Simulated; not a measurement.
**From the elastic tensor of ScB₂ to moduli and sound speeds**

All numbers below come from DFT PBEsol, scalar-relativistic, plane waves, PAW. Cutoff 420 eV, 18×18×12 k-points (Γ-centred), Fermi-Dirac smearing of 0.15 eV. No spin polarisation.

Symmetry: P6/mmm, No. 191, hexagonal system. Conventional cell: a = 3.125 Å, b = 3.125 Å, c = 3.488 Å, α = 90.00°, β = 90.00°, γ = 120.00°. Sc (site symmetry 6/mmm) is surrounded by 12 B at 2.51 Å. B (site symmetry -6m2) has 3 B at 1.80 Å as nearest neighbours.

In a metal, frequencies and elastic constants depend on the k mesh and the smearing, soft modes and shear constants most.

Relaxed-ion constants (GPa, on the Cartesian axes of the calculation):
```
514.8  50.3  73.7   0.0   0.0   0.0
 50.3 514.8  73.7   0.0   0.0   0.0
 73.7  73.7 382.8   0.0   0.0   0.0
  0.0   0.0   0.0 194.5   0.0   0.0
  0.0   0.0   0.0   0.0 194.5   0.0
  0.0   0.0   0.0   0.0   0.0 232.3
```

Density 3.747 g/cm³; 3 atoms in 29.50 Å³.

The values that follow are for a polycrystal of randomly turned grains, by Hill's mean where one number stands.

With S = C⁻¹: B_V = (C11+C22+C33+2(C12+C13+C23))/9, G_V = (C11+C22+C33−C12−C13−C23+3(C44+C55+C66))/15, 1/B_R = S11+S22+S33+2(S12+S13+S23), 15/G_R = 4(S11+S22+S33−S12−S13−S23)+3(S44+S55+S66); Hill is their mean. Then v_l = √((B+4G/3)/ρ), v_t = √(G/ρ), v_m = [(2/v_t³+1/v_l³)/3]^(−1/3) and Θ = (ħ/k_B)·v_m·(6π²n/V)^(1/3) for n atoms in the volume V; E = 9BG/(3B+G), ν = (3B−2G)/(2(3B+G)) and A^U = 5G_V/G_R + B_V/B_R − 6.

| Property | Result |
| --- | --- |
| Bulk modulus, Voigt / Reuss / Hill | 200.9 / 198.3 / 199.6 GPa |
| Shear modulus, Voigt / Reuss / Hill | 205.2 / 201.9 / 203.6 GPa |
| Young's modulus | 456 GPa |
| Poisson ratio | 0.119 |
| Pugh ratio B/G | 0.98 (under 1.75, the rule of thumb for brittle) |
| Universal anisotropy index | 0.09 |
| Longitudinal and transverse sound speeds | 11212 and 7371 m/s |
| Debye temperature from the mean sound speed | 1122 K |

Cost: 1 run of about 4.6 core-minutes, on Arm Neoverse V1 (shared hosts).